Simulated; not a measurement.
CdI2 under changes of volume

One of the cells (35.663 Å³/atom); the others are scaled copies at fixed shape and fractional positions:

```
CELL_PARAMETERS angstrom
4.24400 0.00000 0.00000
-2.12200 3.67541 0.00000
0.00000 0.00000 6.85900
ATOMIC_POSITIONS crystal
I 0.66667 0.33333 0.75080
I 0.33333 0.66667 0.24920
Cd 0.00000 0.00000 0.00000
```

| Item | Value |
| --- | --- |
| Program | unnamed code |
| Functional | PBE |
| Potentials or basis | all-electron LAPW, scalar-relativistic |
| Cutoff | 213 eV (chosen from the basis error) |
| Basis error allowed | 0.001 eV/atom |
| k mesh | 7 × 7 × 4 |
| Occupations | fermi-dirac, width 0.05 eV |
| Spin | no spin polarisation |

```tsv
volume (Å³/atom)	energy over the lowest point (meV/atom)	pressure (GPa)	gap on the mesh (eV)	largest force (eV/Å)
33.523	53.15	4.6	2.47	0.508
34.237	35.13	3.6	2.45	0.368
34.950	21.33	2.7	2.44	0.240
35.663	11.30	1.9	2.42	0.122
36.377	4.64	1.1	2.40	0.015
37.090	?	?	?	?
37.803	0.00	-0.1	2.30	0.175
```

Q: What does the run at 37.090 Å³/atom give?

A: Energy over the lowest point 0.97 meV/atom; pressure 0.5 GPa; gap on the mesh 2.36 eV; largest force 0.084 eV/Å.

Worked out: A Birch-Murnaghan fit of order 3 (a polynomial in V^(-2/3)) to the other rows has its minimum at 37.72 Å³/atom with B0 = V·E''(V) = 29 GPa and B' = 4.9 at fixed shape and positions, which overstates the stiffness. It gives 0.97 meV/atom at 37.090 Å³/atom, against the run's 0.97, and -dE/dV = 0.5 GPa, against 0.5. A parabola through the other rows of the gap, of slope -2.23 eV per unit of ln V there, gives 2.35 eV, against the run's 2.36.

Energies are extrapolated to zero smearing.

Caveats: spin-orbit coupling is left out, which moves the levels of the heavy elements; an odd mesh through Γ misses points on the zone boundary, where band edges often lie; this functional lacks dispersion, which binds the layers, so the pressure and a relaxed spacing across them are unreliable.

Timing: 7 timed runs behind this (PBE single point; inputs of 3 atoms) took 16 to 21 s of wall time each (median 19 s), on 2 threads of AMD EPYC 7R43 (Zen 3). Launch command: `dft run input.yaml --threads 2 --pin off --max-ram 6144MiB --backend cpu --events-out ev --progress --plain --runs-dir out`. The hosts were shared, so the times are rough. The program was a development build.
